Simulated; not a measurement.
## RbBH₄: vacancy migration on the H sublattice

Theory: DFT PBEsol, scalar-relativistic, plane waves, PAW. Settings: plane waves to 420 eV, k-mesh 4×4×4 (Γ-centred), Gaussian smearing 0.05 eV. No spin polarisation.

The perfect supercell:

```xyz
24
Lattice="6.8542 0.0000 0.0000 0.0000 -6.8542 0.0000 0.0000 0.0000 -6.8542" Properties=species:S:1:pos:R:3 pbc="T T T"
Rb    0.0000    0.0000    0.0000
Rb    3.4271   -3.4271    0.0000
Rb    3.4271    0.0000   -3.4271
Rb    0.0000   -3.4271   -3.4271
B     3.4271    0.0000    0.0000
B     0.0000   -3.4271    0.0000
B     0.0000    0.0000   -3.4271
B     3.4271   -3.4271   -3.4271
H     4.1396   -6.1417   -6.1417
H     0.7125   -2.7146   -6.1417
H     0.7125   -6.1417   -2.7146
H     4.1396   -2.7146   -2.7146
H     4.1396   -0.7125   -0.7125
H     0.7125   -4.1396   -0.7125
H     0.7125   -0.7125   -4.1396
H     4.1396   -4.1396   -4.1396
H     2.7146   -0.7125   -6.1417
H     6.1417   -4.1396   -6.1417
H     6.1417   -0.7125   -2.7146
H     2.7146   -4.1396   -2.7146
H     2.7146   -6.1417   -0.7125
H     6.1417   -2.7146   -0.7125
H     6.1417   -6.1417   -4.1396
H     2.7146   -2.7146   -4.1396
```

Atom 9 (H) is removed, leaving a vacancy without charge, and atom 13 jumps 2.02 Å into it. The vacancy and the half-way point are each relaxed at fixed cell, keeping their symmetry. The supercell is small. The vacancy cell reads metallic on the mesh, and any unpaired electron is treated without spin.

Problem. How high does the half-way point lie?

Solution. 0.05 eV above the relaxed vacancy, with the jumping atom 0.33 Å off the straight line. This is the barrier if that point is a first-order saddle, which wasn't checked.

Cost: 2 runs of about 6.7 core-minutes in all, on Arm Neoverse V1 (shared hosts).